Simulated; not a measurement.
Crystal: EuMg2Sb2.

```
Eu Sb Mg
1.0
     4.69500    0.00000    0.00000
    -2.34750    4.06599    0.00000
     0.00000    0.00000    7.72400
Eu Sb Mg
1 2 2
Direct
  0.00000 0.00000 0.00000
  0.33333 0.66667 0.25290
  0.66667 0.33333 0.74710
  0.66667 0.33333 0.36920
  0.33333 0.66667 0.63080
```

- Program: an electronic-structure code
- Task: relaxation of cell and atoms
- Functional: LDA
- Potentials or basis: built-in PAW
- Cutoff: 420 eV (not typed: the program's choice for these potentials)
- k mesh: 7 × 7 × 4
- Occupations: fermi-dirac, width 0.05 eV
- Spin: collinear spin, ferromagnetic start
- Starting moments: [7.0, 0.0, 0.0, 0.0, 0.0] μB

At the start: volume 29.49 Å³/atom.

Task: Where does the relaxation end?

Result: It ends after 6 steps and the volume is 27.30 Å³/atom (-7.4 %); space group P-3m1 (No. 164, to 0.05 Å); moment 6.99 μB per cell.

Step by step:
```tsv
step	energy change (eV)	largest force (eV/Å)	volume (Å³)
1	0.0000	0.1501	147.45
2	-0.1140	0.1075	135.21
3	-0.1213	0.0371	136.58
4	-0.1215	0.0105	136.57
5	-0.1216	0.0001	136.51
6	-0.1189	0.0002	136.51
```

Final structure:
```
Eu Sb Mg
1.0
     4.61692    0.00000    0.00000
    -2.30846    3.99837    0.00000
     0.00000    0.00000    7.39469
Eu Sb Mg
1 2 2
Direct
  0.00000 0.00000 0.00000
  0.33333 0.66667 0.24497
  0.66667 0.33333 0.75503
  0.66667 0.33333 0.36628
  0.33333 0.66667 0.63372
```

Caveat: the plane-wave basis is chosen anew once the cell has moved, so the energies of steps on either side of that aren't comparable; a cell with one magnetic atom can't hold antiferromagnetic order, which such compounds often take; without U or exact exchange the f levels are misplaced, which can close gaps and shift moments and volumes; the PAW data sets come from PBE, with cores solved anew for the run's functional, which leaves a small shift of forces and pressure.

Timing: the LDA cell relaxation behind this (5 atoms in its input) took 35 s of wall time on 2 threads of Intel Xeon 6975P-C (Granite Rapids), with a peak memory of 0.64 GiB. Launch command: `dft run input.yaml --threads 2 --pin off --max-ram 5632MiB --backend cpu --events-out ev --progress --plain --runs-dir out`. The host was shared, and the program was a development build.
